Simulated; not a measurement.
Task: a convergence test of the k-point mesh of Ca₂Pb, space group Fm-3m, with the Python package of the program (0.2.0). Give the script and its output. Use (first run): LDA, PAW, cutoff 510 eV, 2×2×2 k-points, cold smearing of 0.0654 eV. The script varies mesh: (2, 2, 2), (3, 3, 3), (4, 4, 4), (5, 5, 5), (6, 6, 6).

```
Ca Pb
1.0
     0.00000    3.80157    3.80157
     3.80157    0.00000    3.80157
     3.80157    3.80157    0.00000
Ca Pb
2 1
Direct
  0.75000 0.75000 0.75000
  0.25000 0.25000 0.25000
  0.00000 0.00000 0.00000
```

`kconv_ca2pb.py`
```python
"""k-point test for Ca2Pb."""

import logging
import sys
import warnings

import dft as az

logging.basicConfig(stream=sys.stdout, format="[%(levelname)s] %(message)s")
logger = logging.getLogger("ca2pb")
logger.setLevel(logging.INFO)


def main() -> None:
    warnings.simplefilter("ignore", az.DeckWarning)

    lattice = az.Lattice.of(
        (0.0, 3.80157348, 3.80157348),
        (3.80157348, 0.0, 3.80157348),
        (3.80157348, 3.80157348, 0.0),
    )
    sites = [
        ("Ca", (0.75, 0.75, 0.75)),
        ("Ca", (0.25, 0.25, 0.25)),
        ("Pb", (0.0, 0.0, 0.0)),
    ]
    ca2pb = az.Crystal(lattice=lattice)
    for symbol, position in sites:
        ca2pb = ca2pb.atom(symbol, position)

    model = ca2pb.calculation()
    model = model.functional("LDA")
    model = model.pseudopotentials("paw").basis(510)
    model = model.occupations("Marzari-Vanderbilt")

    rows = []
    for value in [(2, 2, 2), (3, 3, 3), (4, 4, 4), (5, 5, 5), (6, 6, 6)]:
        summary = model.kpoints(*value).run(threads=1, pin="off").report
        rows.append((value, summary["free_energy_ev"] / len(summary["lattice"]["sites"]), summary["n_iterations"], summary["n_kpoints"]))

    logger.info("        mesh   F/atom (eV)    iterations      k-points")
    for row in rows:
        logger.info(f"{str(row[0]):>12s}  {row[1]:12.5f}  {row[2]:12d}  {row[3]:12d}")

    # differences from the last row
    for row in rows[:-1]:
        shift = 1000 * (row[1] - rows[-1][1])
        logger.info(f"{row[0]}: {shift:+.2f} meV/atom" + ("  (within 1 meV)" if abs(shift) < 1 else ""))


if __name__ == "__main__":
    main()
```

```console
$ python kconv_ca2pb.py
[INFO]         mesh   F/atom (eV)    iterations      k-points
[INFO]    (2, 2, 2)   -5049.49967             9             3
[INFO]    (3, 3, 3)   -5049.72963             6             4
[INFO]    (4, 4, 4)   -5049.76199             8             8
[INFO]    (5, 5, 5)   -5049.76820             6            10
[INFO]    (6, 6, 6)   -5049.77003             6            16
[INFO] (2, 2, 2): +270.36 meV/atom
[INFO] (3, 3, 3): +40.40 meV/atom
[INFO] (4, 4, 4): +8.04 meV/atom
[INFO] (5, 5, 5): +1.83 meV/atom
```

Reading the output:
- Spin-orbit coupling, which matters for elements this heavy, is left out.
- This cell is a computed structure, which may not be the phase found in nature.
- Shifts are counted from the finest mesh, which is itself no proven limit.
- Timing: 3.9 s on 1 thread of Intel(R) Xeon(R) 6975P-C (Granite Rapids), on a shared host, peak memory 0.44 GiB.

(Lines on the test bed's own set-up are left out of the output.)
